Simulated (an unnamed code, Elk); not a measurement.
# AgI: Fourier components of the all-electron density

```yaml
crystal:
  lattice:
    - [0.00000, 3.08450, 3.08450]
    - [3.08450, 0.00000, 3.08450]
    - [3.08450, 3.08450, 0.00000]
  atoms:
    - { symbol: Ag, position: [0.00000, 0.00000, 0.00000] }
    - { symbol: I, position: [0.50000, 0.50000, 0.50000] }
```

Atoms are numbered in the order listed.

The cell is the one relaxed in the Materials Project (mp-22919), not relaxed further here; entries there can be hypothetical.

No spin–orbit coupling, which matters for the heavy atoms here.

All numbers below come from DFT, PBE, all-electron APW+lo, Dirac cores, scalar-relativistic bands in Elk 11.2.3 with local patches.

Sampling and basis: a Γ-centred 8×8×8 k mesh, Fermi–Dirac smearing of 0.0136 eV, R·Kmax = 8 on the mean sphere radius, lmax = 10, no spin polarisation; the unnamed code's LAPW agrees with Elk's plain run of this crystal within 0.15 eV in the gap (where the two part, Elk's levels and gaps are left out).

|F| is in electrons for the cell listed above (2 atoms), for atoms at rest (no thermal factor, no anomalous dispersion); h k l refer to that cell's reciprocal vectors, one member of each set of equal d and |F|.

```json
{"h k l": "0 1 0", "count": "8", "d (Å)": "3.5617", "sin θ/λ (1/Å)": "0.140", "F modulus (e)": "4.82"}
{"h k l": "0 1 1", "count": "6", "d (Å)": "3.0845", "sin θ/λ (1/Å)": "0.162", "F modulus (e)": "?"}
{"h k l": "2 1 1", "count": "12", "d (Å)": "2.1811", "sin θ/λ (1/Å)": "0.229", "F modulus (e)": "76.81"}
{"h k l": "0 1 2", "count": "24", "d (Å)": "1.8600", "sin θ/λ (1/Å)": "0.269", "F modulus (e)": "4.22"}
{"h k l": "2 0 0", "count": "8", "d (Å)": "1.7808", "sin θ/λ (1/Å)": "0.281", "F modulus (e)": "71.02"}
{"h k l": "0 2 2", "count": "6", "d (Å)": "1.5423", "sin θ/λ (1/Å)": "0.324", "F modulus (e)": "66.70"}
{"h k l": "1 -2 0", "count": "24", "d (Å)": "1.4153", "sin θ/λ (1/Å)": "0.353", "F modulus (e)": "4.34"}
{"h k l": "1 2 3", "count": "24", "d (Å)": "1.3794", "sin θ/λ (1/Å)": "0.362", "F modulus (e)": "63.08"}
{"h k l": "2 3 3", "count": "24", "d (Å)": "1.2592", "sin θ/λ (1/Å)": "0.397", "F modulus (e)": "60.06"}
{"h k l": "3 1 3", "count": "24", "d (Å)": "1.1872", "sin θ/λ (1/Å)": "0.421", "F modulus (e)": "4.28"}
{"h k l": "0 3 0", "count": "8", "d (Å)": "1.1872", "sin θ/λ (1/Å)": "0.421", "F modulus (e)": "4.27"}
{"h k l": "2 2 4", "count": "12", "d (Å)": "1.0905", "sin θ/λ (1/Å)": "0.458", "F modulus (e)": "55.26"}
{"h k l": "2 -2 -1", "count": "48", "d (Å)": "1.0428", "sin θ/λ (1/Å)": "0.480", "F modulus (e)": "4.04"}
{"h k l": "3 -1 0", "count": "24", "d (Å)": "1.0282", "sin θ/λ (1/Å)": "0.486", "F modulus (e)": "53.29"}
{"h k l": "3 3 0", "count": "6", "d (Å)": "1.0282", "sin θ/λ (1/Å)": "0.486", "F modulus (e)": "53.30"}
{"h k l": "3 4 1", "count": "24", "d (Å)": "0.9754", "sin θ/λ (1/Å)": "0.513", "F modulus (e)": "51.55"}
{"h k l": "4 3 4", "count": "24", "d (Å)": "0.9408", "sin θ/λ (1/Å)": "0.531", "F modulus (e)": "3.72"}
{"h k l": "0 2 4", "count": "24", "d (Å)": "0.9300", "sin θ/λ (1/Å)": "0.538", "F modulus (e)": "?"}
{"h k l": "4 0 0", "count": "8", "d (Å)": "0.8904", "sin θ/λ (1/Å)": "0.562", "F modulus (e)": "48.58"}
{"h k l": "5 2 2", "count": "24", "d (Å)": "0.8638", "sin θ/λ (1/Å)": "0.579", "F modulus (e)": "?"}
```

Task: Fill in the row 0 2 4.

Result: |F| = 49.99 e.

Task: Fill in the row 0 1 1.

Result: |F| = 85.24 e.

Task: Fill in the row 5 2 2.

Result: |F| = 3.39 e.

Task: What is F(000)?

Result: The number of electrons in the cell, 100.

Wall-clock with 2 atoms in the input: unnamed code, 16 s, on one thread (processor not recorded). The unnamed code was a development build.
